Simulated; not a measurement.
The system is TiPd.

```xyz
2
Lattice="3.1800 0.0000 0.0000 0.0000 3.1800 0.0000 0.0000 0.0000 3.1800" Properties=species:S:1:pos:R:3 pbc="T T T"
Pd    0.0000    0.0000    0.0000
Ti    1.5900    1.5900    1.5900
```

Base run:

```yaml
Program: an electronic-structure code
Functional: PBEsol
Potentials_or_basis: all-electron LAPW, scalar-relativistic
Cutoff: 253 eV
Density_cutoff: 1012 eV
Basis_error_allowed: 0.001 eV/atom
k_mesh: 6 × 6 × 6
Occupations: fermi-dirac, width 0.05 eV
Spin: no spin polarisation
```

Its results: pressure -7.3 GPa.

Question: The run is repeated on the same cell with these changes: k mesh from 6 × 6 × 6 to 8 × 8 × 8. What comes out?

Answer: Pressure -6.9 GPa.

Caveats: the k mesh is thin for a metal, which can move the energy by tens of meV per atom (some runs).

Not every run made on this cell is shown here.

Of two timed runs behind this (PBEsol band structure; inputs of 2 atoms), the shorter took 11 s of wall time and the longer 16 s, on one thread of Arm Neoverse V1. The hosts were shared with other jobs. The program was a development build.
